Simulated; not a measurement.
Space group Pm-3m (No. 221). a = 4.021 Å, b = 4.021 Å, c = 4.021 Å, α = 90.00°, β = 90.00°, γ = 90.00°
| atom | site | symmetry | x | y | z |
| --- | --- | --- | --- | --- | --- |
| Sr | 1a | m-3m | 0.0000 | 0.0000 | 0.0000 |
| Tl | 1b | m-3m | 0.5000 | 0.5000 | 0.5000 |

Equation of state of this SrTl structure (not necessarily the ground state), with shape and atoms relaxed at each volume where symmetry leaves them free. It has no gap at any of these volumes. These are results of DFT PBEsol, scalar-relativistic, plane waves, PAW, not measurements.

Cutoff 420 eV; k points 10×10×10 on the computed 2-atom cell (Γ-centred); Gaussian smearing, width 0.10 eV; no spin polarisation.

| V (Å³/atom) | E − E(largest V) (meV/atom) | P (GPa) |
| --- | --- | --- |
| 28.615 | 30.56 | 5.20 |
| 29.591 | 4.04 | 3.54 |
| 30.566 | -13.16 | 2.15 |
| 31.542 | -22.60 | 0.98 |
| 32.517 | -25.50 | 0.00 |
| 33.493 | -22.88 | -0.83 |
| 34.468 | -15.62 | -1.52 |
| 35.769 | 0.00 | -2.29 |

Question: Fit a third-order Birch–Murnaghan equation to E(V).

Answer: V0 = 32.51 Å³/atom, B0 = 30 GPa, B0' = 4.8.

Spin-orbit coupling is left out, which matters for the bands of heavy elements.

Wall time of the runs with 2 atoms in the input, where recorded: PBEsol single point (7 runs), 2.7 to 3.3 s each on one thread of Arm Neoverse V2; PBEsol cell relaxation, 16 s on one thread of Arm Neoverse V1. The times give a sense of scale, and aren't a controlled comparison. The hosts were shared, so the times are rough. The program was a development build.
